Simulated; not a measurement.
The system is MnRh.

```
CELL_PARAMETERS angstrom
3.04400 0.00000 0.00000
0.00000 3.04400 0.00000
0.00000 0.00000 3.04400
ATOMIC_POSITIONS crystal
Rh 0.50000 0.50000 0.50000
Mn 0.00000 0.00000 0.00000
```

Base run:

| Quantity | Value |
| --- | --- |
| Program | unnamed code |
| Functional | PBEsol |
| Potentials or basis | built-in PAW |
| Cutoff | 420 eV (not typed: the program's choice for these potentials) |
| k mesh | 9 × 9 × 9 |
| Occupations | fermi-dirac, width 0.05 eV |
| Spin | no spin polarisation |

Its results: band gap on the k mesh none (metal or under the smearing width); pressure -27.6 GPa.

Problem. The run is repeated on the same cell with these changes: spin from no spin polarisation to collinear spin, random start. What comes out?

Solution. Band gap on the k mesh none (metal or under the smearing width); pressure -10.2 GPa; net moment -4.08 μB per cell; site moments Rh -0.51; Mn -3.46 μB.

Caveats: the PAW data sets come from PBE, with cores solved anew for the run's functional, which leaves a small shift of forces and pressure.

Of two timed runs behind this (PBEsol single point; inputs of 2 atoms), the shorter took 0.81 s of wall time and the longer 2.5 s, on 2 threads of Arm Neoverse V2. The hosts were shared with other jobs. The program was a development build.
